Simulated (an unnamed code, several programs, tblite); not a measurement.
Energy against volume for a 4-atom cell of LuCuTe₂ (P-3m1) from a materials database, at fixed shape and fractional coordinates, computed by several methods (PBE and r2SCAN, where shown, with plane waves in the unnamed code); the cell shown is that of r2SCAN. With free coordinates or axes held, a curve is too stiff, and on another method's shape its minimum isn't the method's own volume. The symmetry is P-3m1 (No. 164, trigonal); conventional cell a = 4.193 Å, c = 6.633 Å, 25.25 Å³ an atom. Lu is surrounded by 6 Te at 3.01 Å; Cu is surrounded by 6 Te at 2.86 Å; Te is surrounded by 3 Cu at 2.86 Å and 3 Lu at 3.01 Å. Calculated for a static, non-magnetic cell. Energies count from each curve's lowest point; fits are third-order Birch-Murnaghan.

```yaml
crystal:
  lattice:
    - [4.19328, 0.00000, 0.00000]
    - [-2.09664, 3.63149, 0.00000]
    - [0.00000, 0.00000, 6.63306]
  atoms:
    - { symbol: Lu, position: [0.00000, 0.00000, 0.00000] }
    - { symbol: Cu, position: [0.00000, 0.00000, 0.50000] }
    - { symbol: Te, position: [0.33333, 0.66667, 0.27078] }
    - { symbol: Te, position: [0.66667, 0.33333, 0.72922] }
```

light PBE (260 eV and a coarse mesh), on the shape of the cell shown:

| V (Å³/atom) | E (meV/atom) |
| --- | --- |
| 23.232 | 61.74 |
| 24.242 | 30.33 |
| 25.252 | 0.00 |
| 26.262 | 2.57 |
| 27.272 | 8.31 |
| 28.282 | 43.59 |

The points scatter about the fit by more than 0.3 meV an atom, since at so low a cutoff the number of plane waves jumps with the volume, so no fit is quoted.

r2SCAN, on the shape of its own relaxed cell:
```
V (Å³/atom)  E (meV/atom)
     23.737         20.07
     24.494          4.75
     25.252          0.00
     26.009          4.28
     26.767         16.28
```
V₀ = 25.25 Å³ an atom and B₀ = 64 GPa.

Question: GFN1-xTB (tblite), on the shape of the cell shown, as a cluster of 72 atoms at the zone centre, gives
```
V (Å³/atom)  E (meV/atom)
     22.222          0.00
     23.737          3.55
     25.252         55.40
     26.767        140.93
     28.282        249.95
```
What equilibrium volume and bulk modulus follow?

Answer: V₀ = 22.86 Å³ an atom and B₀ = 94 GPa. The lowest point lies at an end of the range, so the fit is barely bracketed.

PBE, on the shape of its own relaxed cell:
```
V (Å³/atom)  E (meV/atom)
     23.958         18.89
     24.723          4.47
     25.487          0.00
     26.252          4.02
     27.017         15.27
```
V₀ = 25.49 Å³ an atom and B₀ = 59 GPa.

Wall times, where recorded: PBE single point in the unnamed code (11 runs, 4 atoms), 1.3 to 4.8 s each on 2 threads; r2SCAN single point in the unnamed code (5 runs, 4 atoms), 8.8 to 11 s each on 2 threads. They ran on Arm Neoverse V2. The hosts were shared, and the unnamed code was a development build.
